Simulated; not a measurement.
Runs of the program on InAs. It takes space group P6_3mc (No. 186, hexagonal). Conventional cell: a = 4.311 Å, b = 4.311 Å, c = 7.089 Å, α = 90.00°, β = 90.00°, γ = 120.00°. In (site symmetry 3m) has 4 As at 2.64 to 2.65 Å as nearest neighbours. Around As (site symmetry 3m) lie 4 In at 2.64 to 2.65 Å. Measurements of this composition are mostly on another form, of space group No. 216.

```csv
task,level,potentials or basis,cell,cutoff (eV),pressure (GPa),V0 of scaled cells (Å³/atom),relaxed volume (Å³/atom),B0 (GPa)
equation of state,LDA,PseudoDojo LDA,as given,1088,-,(a),-,60
equation of state,r2SCAN+D3(BJ),built-in PAW,as given,500,-,28.08,-,59
relaxation of cell and atoms,PBEsol+D4,built-in PAW,relaxed,420,0.0,-,27.66,-
relaxation of cell and atoms,rPW86-PBE+rVV10,built-in PAW,relaxed,420,0.0,-,(b),-
```

Alike in all rows: no spin polarisation; k mesh 7 × 7 × 4; smearing fermi-dirac 0.05 eV.

Question: Fill in the values left out.

Answer: (a) 27.32; (b) 30.04.

Caveats: the cell was scaled at fixed shape and fractional positions, which overstates the stiffness of a crystal with free parameters, most of all of layers and chains (some runs); the plane-wave basis is chosen anew once the cell has moved, so the energies of steps on either side of that aren't comparable (some runs); the PAW data sets come from PBE, with cores solved anew for the run's functional, which leaves a small shift of forces and pressure (some runs); the PAW data sets were made with another functional, which shifts forces and pressure a little (some runs).

Runs at the PBE level aren't shown here.

Cost: 4 timed runs behind this (inputs of 4 atoms) needed 18 s to 1.9 min of wall time each, on 2 threads of Arm Neoverse V1. For example: PBEsol+D4 cell relaxation, 18 s; r2SCAN+D3(BJ) equation of state, 87 s; LDA equation of state, 1.9 min. The times give a sense of scale, and aren't a controlled comparison. The hosts were shared, and the program was a development build.
